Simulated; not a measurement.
# TiNCl (Pmmn): reference runs

Aim: a first look at TiNCl with PBE, on the cell as given and on a disturbed one.

All numbers are computed with an electronic-structure code; they aren't measurements. Logs are shortened: lines on timing, memory, paths and dates and some standing lists are left out, and cuts for length are marked.

### 1 The structure

The structure is orthorhombic, space group Pmmn (No. 59). Conventional cell: a = 3.258 Å, b = 3.937 Å, c = 7.803 Å, α = 90.00°, β = 90.00°, γ = 90.00°. Around Ti (site symmetry mm2) lie 4 N at 2.01 Å. Cl (site symmetry mm2) has 2 Ti at 2.42 Å as nearest neighbours. Around N (site symmetry mm2) lie 4 Ti at 2.01 Å.

### 2 Single point, PBE

input.yaml reads:

```yaml
crystal:
  lattice:
    - [3.258, 0.0, 0.0]
    - [0.0, 3.937, 0.0]
    - [0.0, 0.0, 7.803]
  atoms:
    - { symbol: Ti, position: [0.5, 0.0, 0.9] }
    - { symbol: Ti, position: [0.0, 0.5, 0.1] }
    - { symbol: Cl, position: [0.0, 0.0, 0.67] }
    - { symbol: Cl, position: [0.5, 0.5, 0.33] }
    - { symbol: "N", position: [0.0, 0.0, 0.05] }
    - { symbol: "N", position: [0.5, 0.5, 0.95] }
hamiltonian:
  xc: pbe
  pseudopotentials: { kind: paw }
kpoints:
  mp_grid: { grid: [8, 7, 4] }
scf:
  occupations: { method: fermi_dirac, width: 0.05 }
output:
  forces: true
  stress: true
  eigenvalues: true
```

Potentials or basis: built-in PAW.

Launch:

```bash
> dft run input.yaml --threads 2 --pin off --max-ram 5632MiB --backend cpu --events-out ev --progress --plain --runs-dir out
```

The log of the run:

```text
Warning: RAYON_NUM_THREADS=2 ignored (pool sized by the plan → 2); use --threads N
Engine: dft, x86_64-unknown-linux-gnu
Pseudopotentials: kind: paw
Pseudopotential: Ti, paw, valence charge 12, recommended cutoff 420 eV (normal), Ti.paw
Pseudopotential: Cl, paw, valence charge 7, recommended cutoff 420 eV (normal), Cl.paw
Pseudopotential: N, paw, valence charge 5, recommended cutoff 420 eV (normal), N.paw
Functional definition: PBE
  parameter kappa = 0.804
  parameter beta = 0.06672455060314922
  exchange = pbe_x(kappa = kappa, mu = beta*pi^2/3)
  correlation = pbe_c(beta = beta)
Crystal: 6 atoms, lattice volume = 100.087 Å³
Basis set: ecut = 420 eV, 1977 PW (Γ), exchange–correlation on 48×54×108 points (8 copies of the dense FFT grid, shifted against one another)
Bands: 30, of which v1, the nominal top of the filled ones, is band 24 counted from 1 (23 counted from 0)
Symmetry: 8 space group operations
Space group: Pmmn (ITA 59), of the structure as read, at distance tolerance 4.6e-5 Å
k-points: 60 of 224
Non-local potential: Ti, projectors of the file, l = 0: 3, l = 1: 2, l = 2: 3, l = 3: 1
Non-local potential: Cl, projectors of the file, l = 0: 2, l = 1: 2, l = 2: 2
Non-local potential: N, projectors of the file, l = 0: 2, l = 1: 2, l = 2: 1
PAW form: soft (Blöchl's): semilocal exchange-correlation on the pseudo side does not see the compensation charge
PAW one-centre angular grid: Ti, 590 points (default); XC on 64 Gauss nodes
PAW one-centre angular grid: Cl, 110 points (default); XC on 64 Gauss nodes
PAW one-centre angular grid: N, 110 points (default); XC on 64 Gauss nodes
Initial density: superposition of atomic densities (neutral atoms: chi_scale 0, normalization atom), corrected by the library's trained network
Initial wavefunctions: pseudopotential atomic-orbital guess
Functional: x = pbe(κ = 0.804, μ = 0.2195149727645171), c = pbe(β = 0.06672455060314922)
SCF iter   1: F=—  HF=-7935.590417 eV  |F-HF|=—  |Δ(HF+E_count)|=         —  Δρ=3.48e-3  dr2=1.21e-2  ethr=1.77e-3  ⟨swp⟩=6.0  Hψ=7791  notcnv=0
preconditioner: auto → Resta (q_TF=auto, 2.414 Å⁻¹)  ε∞=7.7  [insulator: Δε(μ)=0.670 eV  Ē_g=8.089 eV  σ=0.050 eV  W_gap=1.00  n_scr=20 (ndim 8)  ℏωp=21.0 eV  f_vac=0.109  D(μ)=0.00/eV (n_scr^D=0)  ε∞_Penn≈7.7]
SCF iter   2: F=—  HF=-7935.590407 eV  |F-HF|=—  |Δ(HF+E_count)|=   9.62e-6  Δρ=2.10e-3  dr2=3.41e-3  ethr=2.52e-5  ⟨swp⟩=2.0  Hψ=3361  notcnv=0  defer=42
SCF iter   3: F=—  HF=-7935.590331 eV  |F-HF|=—  |Δ(HF+E_count)|=   7.62e-5  Δρ=1.02e-3  dr2=6.76e-4  ethr=7.11e-6  ⟨swp⟩=2.0  Hψ=2482  notcnv=0  defer=42
SCF iter   4: F=—  HF=-7935.590600 eV  |F-HF|=—  |Δ(HF+E_count)|=   2.69e-4  Δρ=3.57e-4  dr2=1.17e-4  ethr=1.41e-6  ⟨swp⟩=2.2  Hψ=2279  notcnv=0  defer=42
SCF iter   5: F=—  HF=-7935.590650 eV  |F-HF|=—  |Δ(HF+E_count)|=   4.99e-5  Δρ=6.92e-5  dr2=8.87e-6  ethr=2.43e-7  ⟨swp⟩=2.0  Hψ=2382  notcnv=0  defer=42
SCF iter   6: F=—  HF=-7935.590629 eV  |F-HF|=—  |Δ(HF+E_count)|=   2.10e-5  Δρ=1.39e-5  dr2=3.98e-7  ethr=1.85e-8  ⟨swp⟩=2.0  Hψ=2568  notcnv=0  defer=42
SCF iter   7: F=-7935.590629 eV  HF=-7935.590629 eV  |F-HF|=1.19e-8  |Δ(HF+E_count)|=   1.82e-7  Δρ=4.04e-6  dr2=2.29e-8  ethr=2.08e-10  ⟨swp⟩=7.7  Hψ=7714  notcnv=0
SCF 1 converged in 7 iterations: F = -7935.590629 eV  dr2 = 2.29e-8
SCF converged after 7 iterations
Free energy (F): -7935.590629 eV
Harris-Foulkes:  -7935.590629 eV  (|F-HF|=1.19e-8)
Internal energy: -7935.590574 eV  (E = F + TS)
E sigma→0 (E₀):  -7935.590602 eV
Entropy (-TS):   -0.000055 eV (-0.009 meV/atom)
Fermi energy:    6.967038 eV
--- Per-component energies (eV) ---
  E_band       = -502.086526
  E_kinetic    = 1130.073086
  E_local      = -4975.183434  (includes V_loc(G=0)·N_el)
  E_nonlocal   = 157.026520
  E_hartree    = 2098.856538
  E_xc         = -532.063200
  E_vxc        = -644.264688  (∫ρ·V_xc dr)
  E_paw        = -3664.243662  (= ΣΔE_a)
  E_vpaw       = -367.454298  (= ΣTr[D̂ρ^β])
  E_aug_tail   = 0.000699  (compensation charges beyond the density's cutoff)
  E_ewald      = -2150.057120
  E_smearing   = -0.000055  (= −TS)
  E_closure    = 0.000000  (closes the sum)
  Σ components = -7935.590629   (vs F -7935.590629, Δ=0.00e0)
--- Forces (eV/Å), atoms counted from 1 ---
  atom   1  Ti    -0.00000000     0.00000000     0.52090402
  atom   2  Ti     0.00000000     0.00000000    -0.52090402
  atom   3  Cl    -0.00000000     0.00000000    -0.38675994
  atom   4  Cl     0.00000000     0.00000000     0.38675994
  atom   5  N      0.00000000     0.00000000    -0.05048359
  atom   6  N     -0.00000000     0.00000000     0.05048359
  max |Σ_I F_I| component: 5.55e-17 eV/Å
--- Stress (GPa, compression-positive) ---
        2.221318       0.000000      -0.000000
        0.000000       1.525198      -0.000000
       -0.000000      -0.000000       3.594526
  P = ⅓ Tr σ = 2.4470 GPa (24.470 kbar)
--- Band table (eV; the first three rows and the last of 60) ---
  k-point 0: bands = ["-50.6633", "-50.5948", "-27.0262", "-26.9884", "-26.8774", "-26.8770", "-26.7494", "-26.7335", "-8.8264", "-8.2637", "-7.5744", "-6.5685", "1.6924", "2.2550", "2.2851", "2.6579", "3.6288", "3.9769", "3.9871", "4.2570", "4.6115", "4.8904", "5.7747", "6.6600", "7.2742", "8.3399", "8.8313", "8.8675", "8.9457", "9.5577"]
  k-point 1: bands = ["-50.6633", "-50.5948", "-27.0262", "-26.9884", "-26.8774", "-26.8770", "-26.7494", "-26.7335", "-8.7740", "-8.3663", "-7.5193", "-6.5703", "1.5098", "2.2552", "2.5684", "2.6627", "3.5942", "3.9435", "4.0252", "4.2972", "4.6858", "4.6936", "5.7212", "6.6598", "7.2743", "8.3346", "8.7825", "8.8616", "8.9456", "9.6020"]
  k-point 2: bands = ["-50.6633", "-50.5948", "-27.0262", "-26.9884", "-26.8774", "-26.8770", "-26.7494", "-26.7335", "-8.6844", "-8.4982", "-7.4721", "-6.5720", "1.3917", "2.2555", "2.6679", "2.8026", "3.5622", "3.9164", "4.1488", "4.3312", "4.3971", "4.7639", "5.6612", "6.6598", "7.2743", "8.3294", "8.7382", "8.8585", "8.9454", "9.6418"]
  k-point 59: bands = ["-50.6157", "-50.6157", "-27.0985", "-27.0985", "-26.9193", "-26.9193", "-26.7702", "-26.7702", "-7.8691", "-7.8691", "-6.3942", "-6.3942", "1.1407", "1.1407", "2.2082", "2.2082", "3.1418", "3.1418", "3.4051", "3.4051", "4.2623", "4.2623", "4.6682", "4.6682", "8.6433", "8.6433", "8.7412", "8.7412", "9.5711", "9.5711"]
```

Run time: 4.3 s. Hardware: 2 threads of AMD EPYC 7R43 (Zen 3), shared host; peak memory 0.51 GiB.

Results:

```yaml
Free_energy: -7935.5906 eV
Pressure: 2.4 GPa
Largest_force: 0.521 eV/Å
Band_gap_on_the_k_mesh: 0.61 eV, direct
```

Forces on the atoms (eV/Å):
```
Ti   0.000  0.000  0.521
Ti   0.000  0.000 -0.521
Cl   0.000  0.000 -0.387
Cl   0.000  0.000  0.387
N    0.000  0.000 -0.050
N    0.000  0.000  0.050
```

Levels at points of the mesh, in eV from the valence-band top:
```csv
k point,band 20,band 21,band 22,band 23,band 24,band 25,band 26,band 27,band 28,band 29
"(0.00, 0.00, 0.00)",-2.40,-2.05,-1.77,-0.89,0.00,0.61,1.68,2.17,2.21,2.29
"(0.00, 0.00, -0.50)",-2.33,-2.26,-1.90,-1.00,0.00,0.61,1.67,2.08,2.20,2.29
"(-0.50, 0.00, 0.00)",-3.00,-1.84,-1.84,-1.24,-1.24,1.99,1.99,2.10,2.10,2.32
"(-0.50, 0.00, -0.50)",-3.13,-1.84,-1.84,-1.27,-1.27,1.95,1.95,2.08,2.08,2.33
```

Caveat: odd divisions of the mesh miss points on the zone boundary, where band edges often lie, so the gap on the mesh can be too wide.

### 3 Single point, PBE (atoms moved at random, drawn with an rms of 0.05 Å)

input.yaml reads:

```yaml
crystal:
  lattice:
    - [3.258, 0.0, 0.0]
    - [0.0, 3.937, 0.0]
    - [0.0, 0.0, 7.803]
  atoms:
    - { symbol: Ti, position: [0.510304, 0.005934, 0.904143] }
    - { symbol: Ti, position: [0.007788, 0.497968, 0.097004] }
    - { symbol: Cl, position: [-0.008064, -0.004179, 0.679579] }
    - { symbol: Cl, position: [0.491499, 0.488397, 0.329017] }
    - { symbol: "N", position: [-0.007938, -0.002089, 0.049572] }
    - { symbol: "N", position: [0.502845, 0.496153, 0.95001] }
hamiltonian:
  xc: pbe
  pseudopotentials: { kind: paw }
kpoints:
  mp_grid: { grid: [8, 7, 4] }
scf:
  occupations: { method: fermi_dirac, width: 0.05 }
output:
  forces: true
  stress: true
  eigenvalues: true
  write_density: true
  write_potential: true
  elf: true
  volumetric_format: npy
```

Potentials or basis: built-in PAW.

Launch:

```bash
> dft run input.yaml --threads 2 --pin off --max-ram 5632MiB --backend cpu --events-out ev --progress --plain --runs-dir out
```

Run time: 18 s. Hardware: 2 threads of AMD EPYC 7R43 (Zen 3), shared host; peak memory 0.58 GiB.

The run converged. Its results:

```yaml
Free_energy: -7935.5382 eV
Pressure: 4.7 GPa
Largest_force: 1.010 eV/Å
Band_gap_on_the_k_mesh: 0.80 eV, direct
```

Forces on the atoms (eV/Å):
```
Ti  -0.236 -0.269  0.313
Ti  -0.077  0.011 -0.025
Cl   0.102 -0.006 -1.005
Cl   0.088  0.045  0.328
N    0.409  0.021  0.347
N   -0.287  0.197  0.043
```

Stress tensor (GPa, compression positive):
```
 4.12 -0.08  0.58
-0.08  3.26  0.39
 0.58  0.39  6.59
```

Levels at points of the mesh, in eV from the valence-band top:
```csv
k point,band 22,band 23,band 24,band 25,band 26,band 27
"(0.00, 0.00, 0.00)",-1.57,-0.83,0.00,0.80,1.95,2.27
"(0.00, 0.00, -0.50)",-1.75,-0.93,0.00,0.80,1.94,2.18
"(-0.50, 0.00, 0.00)",-1.63,-1.17,-1.11,2.10,2.12,2.17
"(-0.50, 0.00, -0.50)",-1.63,-1.19,-1.13,2.07,2.09,2.16
```

Caveat: odd divisions of the mesh miss points on the zone boundary, where band edges often lie, so the gap on the mesh can be too wide.
